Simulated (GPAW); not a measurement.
SiMo3:

```
Mo Si
1.0
     4.88900    0.00000    0.00000
     0.00000    4.88900    0.00000
     0.00000    0.00000    4.88900
Mo Si
6 2
Cartesian
  0.0000 2.4445 1.2223
  0.0000 2.4445 3.6668
  2.4445 1.2223 0.0000
  3.6668 0.0000 2.4445
  2.4445 3.6668 0.0000
  1.2223 0.0000 2.4445
  2.4445 2.4445 2.4445
  0.0000 0.0000 0.0000
```

| Quantity | Value |
| --- | --- |
| Program | GPAW 26.7.0 |
| Task | relaxation of cell and atoms |
| Functional | PBEsol |
| Dispersion | D3(BJ)+ATM |
| Potentials or basis | PAW data sets generated in the run's folder for this functional |
| Cutoff | 600 eV |
| Basis | pw |
| k mesh | 4 × 4 × 4 |
| Occupations | fermi-dirac, width 0.05 eV |
| Spin | no spin polarisation |

At the start: pressure -9.3 GPa; volume 14.61 Å³/atom.

How do energy, volume and symmetry change on relaxing?

Over 4 steps the energy falls by 15.0 meV/atom and the volume is 14.09 Å³/atom (-3.5 %); space group Pm-3n (No. 223, to 0.05 Å).

Step by step:
```tsv
step	energy change (eV)	largest force (eV/Å)	pressure (GPa)	volume (Å³)
1	0.0000	0.0001	-9.33	116.86
2	-0.0286	0.0002	-8.23	116.33
3	-0.1201	0.0005	0.35	112.58
4	-0.1203	0.0003	-0.01	112.73
```

Final structure:
```xyz
8
Lattice="4.8307 0.0000 0.0000 0.0000 4.8307 0.0000 0.0000 0.0000 4.8307" Properties=species:S:1:pos:R:3 pbc="T T T"
Mo    0.0000    2.4153    1.2077
Mo    0.0000    2.4153    3.6230
Mo    2.4153    1.2077    0.0000
Mo    3.6230    0.0000    2.4153
Mo    2.4153    3.6230    0.0000
Mo    1.2077    0.0000    2.4153
Si    2.4153    2.4153    2.4153
Si    0.0000    0.0000    0.0000
```

Caveat: the real-space grid changes only in steps as the cell moves; pairwise dispersion overbinds metals, which lowers pressure and volume.

Time and hardware: the GPAW run behind this (8 atoms in its input) took 2.6 min on one thread of AMD EPYC 7R43 (Zen 3). The host was shared, so the time is rough.
